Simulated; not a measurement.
## How much does the functional matter for the cell of Te$_{2}$AuCl?

Start: a database entry of this compound, its volume slightly rescaled.

```yaml
crystal:
  lattice:
    - [4.04939, 0.00000, 0.00000]
    - [2.02469, -5.97688, 0.00000]
    - [0.00000, 0.00000, -8.83713]
  atoms:
    - { symbol: Te, position: [0.61077, 0.77846, 0.94839] }
    - { symbol: Te, position: [0.38923, 0.22154, 0.44839] }
    - { symbol: Te, position: [0.38923, 0.22154, 0.05161] }
    - { symbol: Te, position: [0.61077, 0.77846, 0.55161] }
    - { symbol: Au, position: [0.08659, 0.82682, 0.75000] }
    - { symbol: Au, position: [0.91341, 0.17318, 0.25000] }
    - { symbol: Cl, position: [0.83910, 0.32180, 0.75000] }
    - { symbol: Cl, position: [0.16090, 0.67820, 0.25000] }
```

Atoms and cell were relaxed at zero pressure with plane-wave PAW DFT (one set of PAW datasets, made under PBE, for all functionals; 420 eV, r2SCAN 500 eV; 6×6×4 Γ-centred mesh, fermi-dirac occupations of width 0.020 eV; no spin polarisation, no spin-orbit coupling, no dispersion correction), keeping the symmetry (Cmcm, No. 63).

Task: What cells and energies do LDA, PBEsol, PBE, r2SCAN give?

Result: The relaxed conventional cells:

```csv
functional,a (Å),b (Å),c (Å),volume (Å³/atom),formation energy (eV/atom)
LDA,4.023,11.643,8.575,25.10,-0.338
PBEsol,4.057,11.858,8.661,26.04,-0.282
PBE,4.122,12.541,8.798,28.42,-0.280
r2SCAN,4.069,12.211,8.879,27.57,-0.330
```

LDA gives the smallest volume and PBE the largest, 13.2 % more, the usual order, since LDA overbinds and PBE's gradient terms loosen the lattice. PBEsol lies 3.8 % and r2SCAN 9.9 % over LDA. The axis b stretches most from LDA to PBE (7.7 %), the mark of a weakly bound direction, where the missing dispersion matters. The formation energies span 0.06 eV an atom, lowest under LDA.

Caveats: each relaxation keeps the start's symmetry, so a distorted cell may lie lower; computed cells are at 0 K with fixed nuclei; no spin-orbit coupling, which moves formation energies of heavy elements; without dispersion the spacing of weakly bound layers is ill defined; formation energies are at zero smearing against the elements' usual phases under the same functional, gases as free molecules, uncorrected.

Run times: 5 timed runs behind this (inputs of 8 atoms) took 3.1 to 6.8 min of wall time each (median 4.1 min), on 2 threads of Arm Neoverse N1. Launch command: `dft run input.yaml --threads 2 --pin off --max-ram 5632MiB --backend cpu --events-out ev --progress --plain --runs-dir out`. The hosts were shared with other jobs. The program was a development build.
